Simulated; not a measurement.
**ScB2 under pressure**

Level of theory: DFT r2SCAN, scalar-relativistic, plane waves, PAW. Settings: 500 eV cutoff, 18×18×12 k-mesh, Gaussian smearing of 0.10 eV, no spin polarisation.

Starting point, cell and atoms relaxed:

```xyz
3
Lattice="3.1428 0.0000 0.0000 -1.5714 2.7217 0.0000 0.0000 0.0000 3.5246" Properties=species:S:1:pos:R:3 pbc="T T T"
Sc    0.0000    0.0000    0.0000
B     0.0000    1.8145    1.7623
B     1.5714    0.9072    1.7623
```

Cell and atoms are relaxed at each pressure within the symmetry of the start, at zero temperature, so transitions that lower the symmetry aren't seen. The k-mesh given is that at zero pressure and may differ at others. a, b and c are the lengths of the cell vectors above.

| P (GPa) | V (Å³/atom) | V/V0 | a (Å) | b (Å) | c (Å) |
| --- | --- | --- | --- | --- | --- |
| -2 | 10.16 | 1.011 | 3.153 | 3.153 | 3.539 |
| 0 | 10.05 | 1.000 | 3.143 | 3.143 | 3.525 |
| 2 | 9.95 | 0.990 | 3.133 | 3.133 | 3.511 |
| 5 | 9.81 | 0.976 | 3.119 | 3.119 | 3.491 |
| 10 | 9.59 | 0.954 | 3.098 | 3.098 | 3.461 |
| 20 | 9.21 | 0.917 | 3.060 | 3.060 | 3.407 |
| 40 | 8.62 | 0.858 | 2.998 | 2.998 | 3.322 |

Question: What bulk modulus and pressure derivative fit these points?

Answer: A third-order Birch–Murnaghan fit gives B0 = 195 GPa and B0' = 3.8.

Question: Which cell vector or vectors give way most up to 40 GPa?

Answer: c: the changes are a -4.6 %, b -4.6 %, c -5.7 %.

Run times: 7 of the runs behind this (inputs of 3 atoms) took 41 to 54 s of wall time each (median 42 s), on one thread of Arm Neoverse V1 or Arm Neoverse V2. For example: r2SCAN cell relaxation, 47 s. Launch command: `dft run input.yaml --threads 1 --pin off --max-ram 2560MiB --backend cpu --events-out ev --progress --plain --runs-dir out`. The hosts were shared, and the program was a development build.
